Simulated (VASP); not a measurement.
A run of VASP 6.6.1:

INCAR

```
SYSTEM = PtS
  PREC = Accurate
  ENCUT = 600
  EDIFF = 1E-7
  ISMEAR = 0
  SIGMA = 0.02
  LREAL = .False.
  LASPH = .True.
  NELM = 60
  ALGO = Normal
  ISIF = 3
  LWAVE = .False.
  LCHARG = .False.
  GGA = PE
  IBRION = 2
  NSW = 90
  EDIFFG = -0.005
```

KPOINTS

```
regular mesh
0
Gamma
  10 10 6
  0 0 0
```

POSCAR

```
PtS
1.0
    3.4944617300      0.0000000000      0.0000000000
    0.0000000000      3.4944617300      0.0000000000
    0.0000000000      0.0000000000      6.1162938900
Pt S
2 2
Direct
    0.5000000000      0.0000000000      0.5000000000
    0.0000000000      0.5000000000      0.0000000000
    0.0000000000      0.0000000000      0.7500000000
    0.0000000000      0.0000000000      0.2500000000
```

Potentials or basis: VASP PAW PBE potentials, release 64 (Pt, S).

Launch:

```bash
$ cat potpaw_PBE.64/Pt/POTCAR potpaw_PBE.64/S/POTCAR > POTCAR
$ mpirun -np 1 vasp_std > vasp.out
```

Hardware: 1 thread of Intel(R) Xeon(R) Platinum 8488C (Sapphire Rapids), with other jobs on the host.

**Question.** Estimate the wall time of this run.

**Answer.** Run time: 4.1 min on 1 thread of Intel(R) Xeon(R) Platinum 8488C (Sapphire Rapids), on a shared host, peak memory 0.29 GiB. Counts: scf iterations 49, k points 84, ion steps 5.
